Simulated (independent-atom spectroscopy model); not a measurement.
La₂PdO₄: electron backscattering and penetration

Material: La₂PdO₄, density 7.174 g/cm³ (from a cell in the Crystallography Open Database). Monte Carlo simulation with 6000 electron tracks, free-atom Dirac elastic cross sections and the Joy-Luo stopping power; no straggling, secondaries or channelling.

Beam tilt 30° from the normal.

```
beam (keV)  backscatter coefficient  mean exit energy / beam energy  depth holding 99 % of tracks (nm)  median deposition depth (nm)  radius holding 90 % of exits (nm)
        20                     0.43                            0.74                               1300                           370                                730
        25                     0.43                            0.75                               1800                           520                               1000
        30                     0.44                            0.74                               2500                           720                               1400
```

Run: 2.2 s of CPU time on 1 thread of Intel(R) Xeon(R) Processor @ 2.60GHz (shared host), peak memory 0.87 GiB.
